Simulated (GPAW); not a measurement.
Runs of GPAW 26.7.0 on MoSe2. Symmetry: P6_3/mmc, No. 194, hexagonal system. Conventional cell: a = 3.288 Å, b = 3.288 Å, c = 12.900 Å, α = 90.00°, β = 90.00°, γ = 120.00°. Mo (site symmetry -6m2) is surrounded by 6 Se at 2.49 Å. Se (site symmetry 3m) is surrounded by 3 Mo at 2.49 Å. 

| task | level | potentials or basis | spin | cell | optimizer | fmax | max steps | band path | band points | gap on the mesh (eV) | pressure (GPa) | relaxed volume (Å³/atom) | largest force (eV/Å) |
| --- | --- | --- | --- | --- | --- | --- | --- | --- | --- | --- | --- | --- | --- |
| relaxation of cell and atoms | RPBE+D3 | the program's PAW data sets (release 1.2.1) made for this functional, pw | off | relaxed | BFGS | 0.02 eV/Å | 40 | - | - | 0.90 | 0.0 | 20.76 | - |
| band structure | PBEint | PAW data sets generated in the run's folder for this functional, pw | SOC, no magnetisation | as given | - | - | - | GMKGALHA,LM,KH | 60 | 0.84 | (a) | - | 0.85 |
| relaxation of cell and atoms | PBE+D3 | GPAW PAW data sets (gpaw-data 1.2.1), pw | off | relaxed | LBFGS | 0.05 eV/Å | 40 | - | - | 0.87 | 0.0 | 20.39 | 0.05 |
| band structure | vdW-DF2 | GPAW PAW data sets (gpaw-data 1.2.1), pw | SOC, no magnetisation | as given | - | - | - | GMKGALHA,LM,KH | 80 | (b) | - | - | 2.12 |

Alike in all rows: k mesh 6 × 6 × 2; cutoff (eV) 600; smearing fermi-dirac 0.05 eV; the mesh is coarse, so values aren't converged.

Q: Fill in the values left out.

A: (a) 4.2; (b) 0.81.

Caveats: the real-space grid changes only in steps as the cell moves (some runs); spin-orbit coupling was added after a scalar SCF, so levels and gaps hold it while energy, forces, pressure and moments don't (some runs); this program's spin-orbit splittings come out too wide for heavy elements (some runs); the cell's inner coordinates are idealised or old, which leaves forces on the atoms (some runs); the PAW data sets were made with another functional, which shifts forces and pressure a little (some runs).

A k mesh can miss the band edges, and rows without SOC leave out spin-orbit coupling on Mo, Se.

Wall-clock times with 6 atoms in the input: PBE+D3 cell relaxation, 2.8 min; PBEint band structure with spin-orbit coupling, 4.2 min; vdW-DF2 band structure with spin-orbit coupling, 4.9 min; RPBE+D3 cell relaxation, 7.6 min. They ran on one thread of Arm Neoverse V1. This isn't a like-for-like benchmark. The hosts were shared with other jobs, which can slow a run.
